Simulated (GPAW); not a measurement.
Crystal: PbO (Litharge).

```xyz
4
Lattice="3.8806 0.0000 0.0000 0.0000 3.8806 0.0000 0.0000 0.0000 4.8727" Properties=species:S:1:pos:R:3 pbc="T T T"
Pb    1.9403    0.0000    3.7032
Pb    0.0000    1.9403    1.1694
O     1.9403    1.9403    0.0000
O     0.0000    0.0000    0.0000
```

The cell isn't the ideal one: volume scaled by 0.92.

Program: GPAW 26.7.0. Alike in all runs: potentials or basis GPAW PAW data sets (gpaw-data 1.2.1), pw; no spin polarisation; cell volume scaled by 0.92; k mesh 6 × 6 × 5; cutoff (eV) 600. Hardware: 1 thread of Arm Neoverse V2 (shared host).

Problem. Order these runs on this cell by their wall time, lowest first.
A. task single point; level PBE; smearing fermi-dirac 0.05 eV; maxiter 120; convergence default
B. task single point; level r2SCAN; smearing fermi-dirac 0.05 eV; maxiter 120; convergence default
C. task dielectric tensor; level PBE; smearing fermi-dirac 0.001 eV; maxiter 150; response ecut 80 eV; response k mesh 13 × 13 × 11; response bands 52

Solution. A (42 s), B (110 s), C (930 s).

Caveats: the long-wavelength limit can be off by a per cent or two (some runs).
